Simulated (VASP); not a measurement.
## SnAu: core levels with PBEsol

Crystal: SnAu.

```xyz
16
Lattice="-2.1570 3.7360 5.5120 4.3140 0.0000 5.5120 4.3140 7.4721 0.0000" Properties=species:S:1:pos:R:3 pbc="T T T"
Sn    4.3140    2.4907    6.8900
Sn    6.4710    6.2267    6.8900
Sn    2.1570    6.2267    6.8900
Sn    4.3140    9.9628    6.8900
Sn    2.1570    1.2453    4.1340
Sn    4.3140    4.9814    4.1340
Sn    0.0000    4.9814    4.1340
Sn    2.1570    8.7174    4.1340
Au    0.0000    0.0000    0.0000
Au    2.1570    3.7360    0.0000
Au    2.1570    3.7360    5.5120
Au    4.3140    7.4721    5.5120
Au    4.3140    7.4721    2.7560
Au    2.1570    3.7360    2.7560
Au    2.1570    3.7360    8.2680
Au    4.3140    7.4721    8.2680
```

```
Program                : VASP 6.6.1
Task                   : core levels
Functional             : PBEsol
Potentials or basis    : VASP PAW PBE potentials, release 64 (Sn_d, Au)
Cutoff                 : 520 eV
k mesh                 : 5 × 5 × 4
Occupations            : methfessel-paxton, width 0.1 eV
Spin                   : no spin polarisation
Further INCAR settings : ALGO = Normal; EDIFF = 1e-06
```

```json
{
 "Pressure": "1.4 GPa",
 "Largest force": "0.015 eV/Å",
 "Band gap on the k mesh": "none (metal or under the smearing width)"
}
```

Forces on the atoms (eV/Å):
```
Sn  -0.013  0.007  0.000
Sn  -0.013  0.007  0.000
Sn  -0.013  0.007  0.000
Sn  -0.013  0.007  0.000
Sn   0.013 -0.007  0.000
Sn   0.013 -0.007  0.000
Sn   0.013 -0.007  0.000
Sn   0.013 -0.007  0.000
Au   0.000  0.000  0.000
Au   0.000  0.000  0.000
Au   0.000  0.000  0.000
Au   0.000  0.000  0.000
Au   0.000  0.000  0.000
Au   0.000  0.000  0.000
Au   0.000  0.000  0.000
Au   0.000  0.000  0.000
```

Stress tensor (GPa, compression positive):
```
 1.35 -0.14  0.02
-0.14  1.19  0.03
 0.02  0.03  1.60
```

Levels at points of the mesh, in eV from the Fermi level:
```
           k point  band 97  band 98  band 99  band 100  band 101  band 102  band 103  band 104
(0.00, 0.00, 0.00)    -0.88    -0.38    -0.38      0.54      0.54      0.86      0.86      1.52
(0.00, 0.00, 0.50)    -1.47    -1.47    -1.19     -1.19     -0.45     -0.45      1.87      1.87
```

Core levels (eV, on the scale of the bands):
```tsv
atom	levels
1 Sn	1s -28994.5, 2s -4365.9, 2p -3917.6, 3s -832.1, 3p -685.7, 3d -460.4, 4s -121.0, 4p -76.8
2 Sn	1s -28994.5, 2s -4365.9, 2p -3917.6, 3s -832.1, 3p -685.7, 3d -460.4, 4s -121.0, 4p -76.8
3 Sn	1s -28994.5, 2s -4365.9, 2p -3917.6, 3s -832.1, 3p -685.7, 3d -460.4, 4s -121.0, 4p -76.8
4 Sn	1s -28994.5, 2s -4365.9, 2p -3917.6, 3s -832.1, 3p -685.7, 3d -460.4, 4s -121.0, 4p -76.8
5 Sn	1s -28994.5, 2s -4365.9, 2p -3917.6, 3s -832.1, 3p -685.7, 3d -460.4, 4s -121.0, 4p -76.8
6 Sn	1s -28994.5, 2s -4365.9, 2p -3917.6, 3s -832.1, 3p -685.7, 3d -460.4, 4s -121.0, 4p -76.8
```

Run time: 6.4 min on 4 MPI ranks on Intel(R) Xeon(R) 6975P-C (Granite Rapids) (shared host), peak memory 1.1 GiB a rank.

Caveat: the PAW data sets were made with another functional, which shifts forces and pressure a little. Spin-orbit coupling is left out, which matters for the levels of Au.
